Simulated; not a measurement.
YSb:

```xyz
2
Lattice="0.0000 3.0950 3.0950 3.0950 0.0000 3.0950 3.0950 3.0950 0.0000" Properties=species:S:1:pos:R:3 pbc="T T T"
Sb    0.0000    0.0000    0.0000
Y     3.0950    3.0950    3.0950
```

Base run:

- Program: an electronic-structure code
- Functional: BLYP
- Potentials or basis: all-electron LAPW, scalar-relativistic
- Cutoff: 182 eV
- Density cutoff: 727 eV
- Basis error allowed: 0.001 eV/atom
- k mesh: 8 × 8 × 8
- Occupations: fermi-dirac, width 0.05 eV
- Spin: no spin polarisation

Its results: pressure 3.5 GPa.

Problem. The run is repeated on the same cell with these changes: functional from BLYP to PBEsol. What comes out?

Solution. Pressure -2.1 GPa.

PBEsol binds more tightly than BLYP, so the same cell stands under less pressure.

Not every run made on this cell is shown here.

Of two timed runs behind this (inputs of 2 atoms), the shorter took 3.8 s of wall time and the longer 8.8 s, on one thread of Arm Neoverse V2 or Intel Xeon 6975P-C (Granite Rapids). The hosts were shared, and the program was a development build.
